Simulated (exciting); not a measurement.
# CeZn (Pm-3m) in exciting: reference runs

How does CeZn come out in PBEsol? The cell is run as given.

All numbers are computed with exciting sodium; they aren't measurements. Logs are shortened: lines on timing, memory, paths and dates and some standing lists are left out, and cuts for length are marked.

### 1 The structure

The structure is cubic, space group Pm-3m (No. 221). The conventional cell has a = 3.700 Å, b = 3.700 Å, c = 3.700 Å, α = 90.00°, β = 90.00°, γ = 90.00°. Ce (site symmetry m-3m) is surrounded by 8 Zn at 3.20 Å. Around Zn (site symmetry m-3m) lie 8 Ce at 3.20 Å.

### 2 Single point, PBEsol, collinear spin, ferromagnetic start

The input, input.xml:

```xml
<input>
  <title>CeZn</title>
  <structure speciespath="./" tshift="false">
    <crystal scale="1">
      <basevect>6.991986661115 0.000000000000 0.000000000000</basevect>
      <basevect>0.000000000000 6.991986661115 0.000000000000</basevect>
      <basevect>0.000000000000 0.000000000000 6.991986661115</basevect>
    </crystal>
    <species speciesfile="Ce.xml" rmt="2.3">
      <atom coord="0.500000000000 0.500000000000 0.500000000000" bfcmt="0 0 -8"/>
    </species>
    <species speciesfile="Zn.xml" rmt="2">
      <atom coord="0.000000000000 0.000000000000 0.000000000000" bfcmt="0 0 0"/>
    </species>
  </structure>
  <groundstate do="fromscratch" ngridk="7 7 7" rgkmax="9" gmaxvr="14" lmaxapw="10" lmaxmat="10" lmaxvr="8" xctype="GGA_PBE_SOL" stype="Fermi Dirac" swidth="0.00183747" nempty="26" ValenceRelativity="iora*" epsengy="1e-05" epspot="1e-05" maxscl="90" tforce="true" outputlevel="normal">
    <spin reducebf="0.5"/>
  </groundstate>
</input>
```

Potentials or basis: all-electron LAPW+lo, shipped species files, valence relativity iora*.

Launch:

```console
> OMP_NUM_THREADS=1 exciting_smp
```

INFO.OUT:

```text
================================================================================
EXCITING SODIUM started
[... 10 lines left out ...]

 Lattice vectors (cartesian) :
      6.9919866611      0.0000000000      0.0000000000
      0.0000000000      6.9919866611      0.0000000000
      0.0000000000      0.0000000000      6.9919866611

 Reciprocal lattice vectors (cartesian) :
      0.8986266153      0.0000000000      0.0000000000
      0.0000000000      0.8986266153      0.0000000000
      0.0000000000      0.0000000000      0.8986266153

 Unit cell volume                           :     341.8233871549
 Brillouin zone volume                      :       0.7256677652

 Species :    1 (Ce)
     parameters loaded from                 :    Ce.xml
     name                                   :    cerium
     nuclear charge                         :     -58.00000000
     electronic charge                      :      58.00000000
     atomic mass                            :  255415.84300000
     muffin-tin radius                      :       2.30000000
     # of radial points in muffin-tin       :     450

     atomic positions (lattice) :
       1 :   0.50000000  0.50000000  0.50000000

     magnetic fields (cartesian) :
       1 :   0.00000000  0.00000000 -8.00000000

 Species :    2 (Zn)
     parameters loaded from                 :    Zn.xml
     name                                   :    zinc
     nuclear charge                         :     -30.00000000
     electronic charge                      :      30.00000000
     atomic mass                            :  119198.67800000
     muffin-tin radius                      :       2.00000000
     # of radial points in muffin-tin       :     350

     atomic positions (lattice) :
       1 :   0.00000000  0.00000000  0.00000000

     magnetic fields (cartesian) :
       1 :   0.00000000  0.00000000  0.00000000

 Total number of atoms per unit cell        :       2

 Spin treatment                             :    spin-polarised
 Global magnetic field (cartesian) :        0.00000000   0.00000000   0.00000000
 collinear magnetisation in z-direction

 Number of Bravais lattice symmetries       :      48
 Number of crystal symmetries               :      48

 k-point grid                               :       7    7    7
 Total number of k-points                   :      20
 k-point set is reduced with crystal symmetries

 R^MT_min * |G+k|_max (rgkmax)              :       9.00000000
 Species with R^MT_min                      :       2 (Zn)
 Maximum |G+k| for APW functions            :       4.50000000
 Maximum |G| for potential and density      :      14.00000000

 G-vector grid sizes                        :      32    32    32
 Total number of G-vectors                  :   15791

 Maximum angular momentum used for
     APW functions                          :      10
     computing H and O matrix elements      :      10
     potential and density                  :       8
     inner part of muffin-tin               :       2

 Total nuclear charge                       :     -88.00000000
 Total electronic charge                    :      88.00000000
 Total core charge                          :      58.00000000
 Total valence charge                       :      30.00000000

 Number of empty states                     :      26
 Total number of valence states             :      84

 Maximum Hamiltonian size                   :     566
 Maximum number of plane-waves              :     534
 Total number of local-orbitals             :      32

 Exchange-correlation type                  :      22
     PBEsol, Phys. Rev. Lett. 100, 136406 (2008)
     Generalised gradient approximation (GGA)

[... 20 lines left out ...]
+ SCF iteration number :    1                                                  +
++++++++++++++++++++++++++++++++++++++++++++++++++++++++++++++++++++++++++++++++
 Total energy                               :    -10596.67575006
 _______________________________________________________________
 Fermi energy                               :         0.34971610
 Kinetic energy                             :     11372.30201654
 Coulomb energy                             :    -21693.37520492
 Exchange energy                            :      -270.35167947
 Correlation energy                         :        -5.25088221
 No external B-field energy in total energy

 DOS at Fermi energy (states/Ha/cell)       :        35.13932553

 Electron charges :
     core                                   :        58.00000000
     core leakage                           :         0.00360219
     valence                                :        30.00000000
     interstitial                           :         6.50428854
     charge in muffin-tin spheres :
                  atom     1    Ce          :        53.35877038
                  atom     2    Zn          :        28.13694108
     total charge in muffin-tins            :        81.49571146
     total charge                           :        88.00000000
[... 338 lines left out ...]
 Moments :
     interstitial                           :         0.15775033
     moment in muffin-tin spheres :
                  atom     1    Ce          :         0.57595726
                  atom     2    Zn          :         0.00331911
     total moment in muffin-tins            :         0.57927638
     total moment                           :         0.73702671

 RMS change in effective potential (target) :  0.168666E-01  ( 0.100000E-04)
 Absolute change in total energy   (target) :   9.26557      ( 0.100000E-04)
 Charge distance                   (target) :  0.498647E-02  ( 0.100000E-04)
 Abs. change in max-nonIBS-force   (target) :   0.00000      ( 0.500000E-04)

++++++++++++++++++++++++++++++++++++++++++++++++++++++++++++++++++++++++++++++++
[... 16 further cycles ...]
+ SCF iteration number :   27                                                  +
++++++++++++++++++++++++++++++++++++++++++++++++++++++++++++++++++++++++++++++++
 Total energy                               :    -10656.75222421
 _______________________________________________________________
 Fermi energy                               :         0.31829316
 Kinetic energy                             :     11333.96319355
 Coulomb energy                             :    -21713.60828041
 Exchange energy                            :      -271.83829174
 Correlation energy                         :        -5.26884561
 No external B-field energy in total energy

 DOS at Fermi energy (states/Ha/cell)       :       223.47518344

 Electron charges :
     core                                   :        58.00000000
     core leakage                           :         0.00300575
     valence                                :        30.00000000
     interstitial                           :         5.52239491
     charge in muffin-tin spheres :
                  atom     1    Ce          :        54.35473000
                  atom     2    Zn          :        28.12287509
     total charge in muffin-tins            :        82.47760509
     total charge                           :        88.00000000
[... 343 lines left out ...]
 Moments :
     interstitial                           :         0.19983153
     moment in muffin-tin spheres :
                  atom     1    Ce          :         0.69607231
                  atom     2    Zn          :         0.00562581
     total moment in muffin-tins            :         0.70169811
     total moment                           :         0.90152964

 RMS change in effective potential (target) :  0.135782E-07  ( 0.100000E-04)
 Absolute change in total energy   (target) :  0.171816E-06  ( 0.100000E-04)
 Charge distance                   (target) :  0.562750E-09  ( 0.100000E-04)
 Abs. change in max-nonIBS-force   (target) :   0.00000      ( 0.500000E-04)

++++++++++++++++++++++++++++++++++++++++++++++++++++++++++++++++++++++++++++++++
| Convergency criteria checked for the last 2 iterations                       +
| Convergence targets achieved. Performing final SCF iteration                 +
++++++++++++++++++++++++++++++++++++++++++++++++++++++++++++++++++++++++++++++++
 Total energy                               :    -10656.75222664
 _______________________________________________________________
 Fermi energy                               :         0.31829316
 Kinetic energy                             :     11333.96320936
 Coulomb energy                             :    -21713.60829770
 Exchange energy                            :      -271.83829268
 Correlation energy                         :        -5.26884562
 No external B-field energy in total energy

 DOS at Fermi energy (states/Ha/cell)       :       223.47496837

 Electron charges :
     core                                   :        58.00000000
     core leakage                           :         0.00300575
     valence                                :        30.00000000
     interstitial                           :         5.52239524
     charge in muffin-tin spheres :
                  atom     1    Ce          :        54.35472898
                  atom     2    Zn          :        28.12287578
     total charge in muffin-tins            :        82.47760476
     total charge                           :        88.00000000

 Moments :
     interstitial                           :         0.19983142
     moment in muffin-tin spheres :
                  atom     1    Ce          :         0.69607199
                  atom     2    Zn          :         0.00562581
     total moment in muffin-tins            :         0.70169780
     total moment                           :         0.90152922

++++++++++++++++++++++++++++++++++++++++++++++++++++++++++++++++++++++++++++++++
+ Self-consistent loop stopped                                                 +
++++++++++++++++++++++++++++++++++++++++++++++++++++++++++++++++++++++++++++++++
 STATE.OUT is written

--------------------------------------------------------------------------------
- Writing atomic positions and forces                                          -
--------------------------------------------------------------------------------

 Atomic positions (lattice) :
 atom     1  Ce  :     0.50000000    0.50000000    0.50000000
 atom     2  Zn  :     0.00000000    0.00000000    0.00000000

 Total atomic forces including IBS (cartesian) :
 atom     1  Ce  :    -0.00000000    0.00000000   -0.00000000
 atom     2  Zn  :     0.00000000   -0.00000000    0.00000000

 Atomic force components including IBS (cartesian) :
 atom     1  Ce  :     0.00000000    0.00000000   -0.00000000   HF force
                 :    -0.00000000   -0.00000000    0.00000000   core correction
                 :     0.00000000    0.00000000    0.00000000   IBS correction
 atom     2  Zn  :    -0.00000000   -0.00000000    0.00000000   HF force
                 :     0.00000000    0.00000000   -0.00000000   core correction
                 :    -0.00000000   -0.00000000   -0.00000000   IBS correction

********************************************************************************
[... 7 lines left out ...]
| EXCITING SODIUM stopped                                                      =
================================================================================
```

Run time: 6.5 min. Hardware: 1 thread of Arm Neoverse V2, shared host; peak memory 0.18 GiB.

Results:

- Free energy: -289985.0718 eV
- Band gap on the k mesh: none (metal or under the smearing width)
- Net moment: 0.90 μB per cell
- Site moments: Ce +0.70; Zn +0.01 μB
- All electrons inside the program's atomic spheres: Ce 54.35; Zn 28.12 (radii Ce 2.3, Zn 2.0 bohr)

Caveat: the magnetic or orbital state may not be the lowest; the log's total energy holds no entropy term; the free energy is that total less TS from the occupations; spin-orbit coupling is left out, which moves the levels of the heavy elements; without U or exact exchange the f levels are misplaced, which can close gaps and shift moments and volumes. The state reached can hang on the start; a lower one may exist.
